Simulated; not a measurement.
Starting structure of a cell relaxation (symmetry kept):

```cif
data_structure
_symmetry_space_group_name_H-M 'P 1'
_symmetry_Int_Tables_number 1
_cell_length_a 3.9109
_cell_length_b 3.9109
_cell_length_c 5.2987
_cell_angle_alpha 90.000
_cell_angle_beta 90.000
_cell_angle_gamma 120.000
_cell_volume 70.19
loop_
_atom_site_label
_atom_site_type_symbol
_atom_site_fract_x
_atom_site_fract_y
_atom_site_fract_z
_atom_site_occupancy
Co1 Co 0.00000 0.00000 0.00000 1
Co2 Co 0.00000 0.00000 0.50000 1
Te1 Te 0.33333 0.66667 0.25000 1
Te2 Te 0.66667 0.33333 0.75000 1
```

Method: DFT PBE+D3(BJ), scalar-relativistic, plane waves, PAW.

Settings: cutoff 420 eV, Γ-centred mesh 12×12×8 on the computed 4-atom cell, Gaussian smearing of 0.10 eV; no spin polarisation.

What does it relax to?

The volume drops by 0.69 Å³/atom to 16.86 Å³/atom, and the energy falls by 10.5 meV/atom. Final structure:
```yaml
crystal:
  lattice:
    - [3.86042, 0.00000, 0.00000]
    - [-1.93021, 3.34322, 0.00000]
    - [0.00000, 0.00000, 5.22439]
  atoms:
    - { symbol: Co, position: [0.00000, 0.00000, 0.00000] }
    - { symbol: Co, position: [0.00000, 0.00000, 0.50000] }
    - { symbol: Te, position: [0.33333, 0.66667, 0.25000] }
    - { symbol: Te, position: [0.66667, 0.33333, 0.75000] }
```

 Spin polarisation was left out, and a magnetic state may lie lower.

Time and hardware: the PBE+D3(BJ) cell relaxation behind this (4 atoms in its input) took 81 s of wall time on one thread (processor not recorded). The program was a development build.
